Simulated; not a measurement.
# Lu2CdSe4 — ¹⁷⁵Lu NMR of the central transition

Cell: a computed structure from the Materials Project (it need not be an observed phase).

Space group Fd-3m:1 (No. 227); a = 11.5411 Å.

| site | Wyckoff | site symmetry | x | y | z |
| --- | --- | --- | --- | --- | --- |
| Lu | 16c | .-3m | 0.6250 | 0.3750 | 0.8750 |
| Cd | 8b | -43m | 0.2500 | 0.2500 | 0.7500 |
| Se | 32e | .3m | 0.3830 | 0.6170 | 0.1170 |

One atom of each set is listed; the run and its k-mesh use a cell of 14 atoms with edges of 8.16, 8.16, 8.16 Å.

The numbers come from a DFT calculation (PBE, plane waves and PAW, scalar-relativistic, 420 eV cutoff, Γ-centred 4×4×4 k-points, Fermi–Dirac smearing 0.02 eV).

¹⁷⁵Lu has I = 7/2 and Q = 3490 mb (Pyykkö 2018); at 18.8 T its Larmor frequency is ν₀ = 91.4 MHz (from the bare nuclear moment; shielding lowers the observed one by a per cent or two). Only the quadrupole interaction is simulated: positions count from each site's isotropic chemical shift, and shift anisotropy, dipolar and J coupling are left out.

(1) What does the ¹⁷⁵Lu spectrum (static powder) show for each site?

## Answers

(1) 

| site | first shell | C_Q (MHz) | η | P_Q (MHz) | δ_QIS (ppm) | breadth (kHz) |
| --- | --- | --- | --- | --- | --- | --- |
| Lu | 6 Se at 2.80 Å | 14.5 | 0.00 | 14.5 | -64.3 | 30.6 |

δ_QIS = −(ν_Q²/30ν₀²)[I(I+1) − 3/4](1 + η²/3) × 10⁶ ppm with ν_Q = 3|C_Q|/[2I(2I−1)]; it falls as 1/B₀² in ppm, and the breadth as 1/B₀ in kHz.

An axis of threefold or higher order runs through Lu, so V_zz lies along it and η is zero.

Without spin–orbit coupling the gradients at and beside Lu can be off by some per cent, at some sites by more. With a gap of 0.6 eV on this mesh, small gradients can still move by 0.1 × 10²¹ V/m² or more as the k-mesh gets denser.

The run took 1.9 min of wall time (1.9 min of CPU time) and 0.98 GiB at its peak, on 1 thread of Arm Neoverse N1 (aarch64; 8 cores open to the job, memory cap 2.5 GiB, no GPU), a shared host with a load of 0.5 a core.
